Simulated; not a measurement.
## Structures of SnAu$_{5}$: which is lowest?

Plane-wave DFT with scalar-relativistic PAW potentials, cutoff 420 eV, Γ-centred meshes chosen by cell and gap, Gaussian smearing with energies taken to zero width. Every cell was relaxed (cell and atoms) in a run of its own, within the symmetry of its start. Functional: PBE.

Relaxed structures (starts from databases or built by putting these elements on another compound's sites):
A. R32, 6 atoms in the computed cell, a = 5.180 Å, c = 14.647 Å; sites (symmetry × multiplicity) Sn 32 × 3, Au .2 × 9 + 3. × 6; start: database
B. P6/mmm, 6 atoms in the computed cell, a = 5.569 Å, c = 4.740 Å; sites (symmetry × multiplicity) Sn 6/mmm × 1, Au -6m2 × 2 + mmm × 3; start: built

Q: Rank them by energy. Could pressure change the order?

A:
| structure | group | E − E(lowest) (meV/atom) | V (Å³/atom) | gap on mesh (eV) |
| --- | --- | --- | --- | --- |
| A | R32 | 0.0 | 18.91 | 0.00 |
| B | P6/mmm | 87 | 21.22 | 0.00 |

A is lowest, 87 meV/atom under B. The lowest is also the densest of these, so pressure wouldn't bring one of the others in at first order. Other structures may lie lower than all of these, and vibrations aren't counted.

Spin-orbit coupling is left out, which matters for the bands of heavy elements.

Run times: of two timed runs behind this (PBE cell relaxation; inputs of 6 atoms), the shorter took 3.6 min of wall time and the longer 22 min, on one thread of Arm Neoverse V1 or Intel Xeon Platinum 8175M (Skylake/Cascade Lake). The hosts were shared with other jobs. The program was a development build.
